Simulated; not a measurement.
**CaGaSi: straining the crystal, biaxial strain in the a-b plane**

One table from this session's results is given with a row withheld; the runs are named, their logs left out.

Method: DFT PBE, scalar-relativistic, plane waves, PAW.

2 further runs of the same task are left out: 2 set aside as unsound or not needed.

**The starting structure**

The structure is hexagonal, space group P-6m2 (No. 187). Conventional cell: a = 4.149 Å, b = 4.149 Å, c = 4.365 Å, α = 90.00°, β = 90.00°, γ = 120.00°. Ca (site symmetry -6m2) is surrounded by 6 Ga at 3.24 Å and 6 Si at 3.24 Å. Around Ga (site symmetry -6m2) lie 3 Si at 2.40 Å. Si (site symmetry -6m2) has 3 Ga at 2.40 Å and 6 Ca at 3.24 Å as nearest neighbours.

Structure file:

```cif
data_structure
_symmetry_space_group_name_H-M 'P 1'
_symmetry_Int_Tables_number 1
_cell_length_a 4.1493
_cell_length_b 4.1493
_cell_length_c 4.3648
_cell_angle_alpha 90.000
_cell_angle_beta 90.000
_cell_angle_gamma 120.000
_cell_volume 65.08
loop_
_atom_site_label
_atom_site_type_symbol
_atom_site_fract_x
_atom_site_fract_y
_atom_site_fract_z
_atom_site_occupancy
Ca1 Ca 0.66667 0.33333 0.00000 1
Ga1 Ga 0.00000 0.00000 0.50000 1
Si1 Si 0.33333 0.66667 0.50000 1
```

It goes back to an entry of the Materials Project, which need not be the stable form.

This cell was relaxed beforehand with the same method: volume 21.69 Å³/atom, gap on the mesh none (metal).

The unstrained cell comes from an earlier run at this level (3 atoms, E(σ→0) -6237.0244 eV, gap none (metal)).

Set-up of the first run:

The input, input.yaml:

```yaml
crystal:
  lattice:
    - [4.0870305798, 0.0, 0.0]
    - [-2.0435152899, 3.5394723081, 0.0]
    - [0.0, 0.0, 4.4040441595]
  atoms:
    - { symbol: Ca, position: [0.6666666667, 0.3333333333, 0.0] }
    - { symbol: Ga, position: [0.0, 0.0, 0.5] }
    - { symbol: Si, position: [0.3333333333, 0.6666666667, 0.5] }
basis:
  ecutwfc: 420
kpoints:
  mp_grid: { grid: [12, 12, 10] }
hamiltonian:
  xc: pbe
scf:
  occupations: { method: gaussian, width: 0.1 }
output:
  forces: true
  stress: true
  eigenvalues: true
relax:
  adjacent_minimum: "off"
  f_tol: 0.008
  max_steps: 40
  cell: { stress_tol: 0.05, fix: [a, b, gamma] }
```

Steps of the session up to this table: At -1.5 %; The cell strained by +1.5 %; Strain -3.0 %; The cell strained by +3.0 %; Strain -4.5 %; The cell strained by +4.5 %.

One table of the session follows, with a row left open; its other results are not shown here.

It belongs to the step «Energy and stress against strain (a metal throughout)». Lengths are those of the vectors of the cell that was run; stresses in GPa:

| strain (%) | ΔE (meV/atom) | a (Å) | b (Å) | c (Å) |
| --- | --- | --- | --- | --- |
| -4.5 | 59.5 | 3.963 | 3.963 | 4.475 |
| -3.0 | 25.3 | 4.025 | 4.025 | 4.441 |
| -1.5 | ? | ? | ? | ? |
| +0.0 | 0.0 | 4.149 | 4.149 | 4.365 |
| +1.5 | 5.4 | 4.212 | 4.212 | 4.337 |
| +3.0 | 20.3 | 4.274 | 4.274 | 4.312 |
| +4.5 | 43.6 | 4.336 | 4.336 | 4.292 |

**Question.** Estimate the row for strain (%) = -1.5.

Worked estimate for «ΔE (meV/atom)». A straight line through the neighbours (-3.0, 25.3) and (0.0, 0.0) gives 25.3 + (0.0 − 25.3) × (-1.5 + 3.0) / (0.0 + 3.0) = 12.7; a parabola fitted to 4 rows on both sides gives 6.1.

**Answer.** ΔE (meV/atom): 6.2; a (Å): 4.087; b (Å): 4.087; c (Å): 4.401. In «ΔE (meV/atom)» the line misses by +6.5 and the parabola by -0.1.

ΔE is over the unstrained cell. Stress in GPa, positive in compression, on the Cartesian axes of the input. 

Wall-clock times with 3 atoms in the input: PBE single point, 9.4 s; PBE cell relaxation (7 runs), 27 to 49 s each. They ran on one thread of Arm Neoverse V2 (where recorded). Launch command of the longest: `dft run input.yaml --threads 1 --pin off --max-ram 2560MiB --backend cpu --events-out ev --progress --plain --runs-dir out`. The times give a sense of scale, and aren't a controlled comparison. Some hosts were shared, so the times are rough. The program was a development build.
